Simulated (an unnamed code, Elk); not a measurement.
## Volume dependence in CdTe by APW+lo

```xyz
2
Lattice="0.0000 3.2821 3.2821 3.2821 0.0000 3.2821 3.2821 3.2821 0.0000" Properties=species:S:1:pos:R:3 pbc="T T T"
Cd    0.0000    0.0000    0.0000
Te    4.9232    4.9232    4.9232
```

Atom numbers follow the list: Cd1, Te2.

Structure from Materials Project entry mp-406 (possibly hypothetical), not relaxed further.

No spin–orbit coupling, which matters for the heavy atoms here.

Method: DFT, PBE, all-electron APW+lo, Dirac cores, scalar-relativistic bands (Elk 11.2.3 with local patches).

Settings: a Γ-centred 7×7×7 k mesh, Fermi–Dirac smearing of 0.0272 eV, R·Kmax = 8 on the mean sphere radius, lmax = 10, no spin polarisation; the unnamed code's LAPW agrees with Elk's plain run of this crystal within 0.15 eV in the gap (where the two part, Elk's levels and gaps are left out).

Sphere radii are held at Cd 2.47, Te 2.47 bohr in all runs.

| run | gap on the k mesh (eV) | sphere charge Cd1 (e) | sphere charge Te2 (e) |
| --- | --- | --- | --- |
| V/V(cell) = 0.94 | ? | 46.393 | 49.646 |
| V/V(cell) = 0.96 | ? | 46.376 | 49.632 |
| V/V(cell) = 0.98 | 0.70 | 46.360 | 49.620 |
| V/V(cell) = 0.99 | 0.67 | 46.353 | 49.614 |
| V/V(cell) = 1 | 0.64 | 46.345 | 49.608 |
| V/V(cell) = 1.01 | 0.61 | 46.338 | 49.602 |
| V/V(cell) = 1.02 | 0.59 | 46.331 | 49.597 |
| V/V(cell) = 1.03 | 0.56 | 46.325 | 49.592 |
| V/V(cell) = 1.04 | 0.53 | 46.318 | 49.586 |
| V/V(cell) = 1.06 | ? | 46.306 | 49.577 |

(1) What belongs in the row "V/V(cell) = 1.06", column "gap on the k mesh (eV)"?

(2) What belongs in the row "V/V(cell) = 0.96", column "gap on the k mesh (eV)"?

(3) Give the missing entry: row "V/V(cell) = 0.94", column "gap on the k mesh (eV)".

Answers

(1) 0.47.

(2) 0.77.

(3) 0.83.

Wall-clock times with 2 atoms in the input: unnamed code, 16 s, on one thread of Arm Neoverse N1 or Intel Xeon Platinum 8488C (Sapphire Rapids), where recorded. The times give a sense of scale. Some hosts were shared, so the times are rough. The unnamed code was a development build.
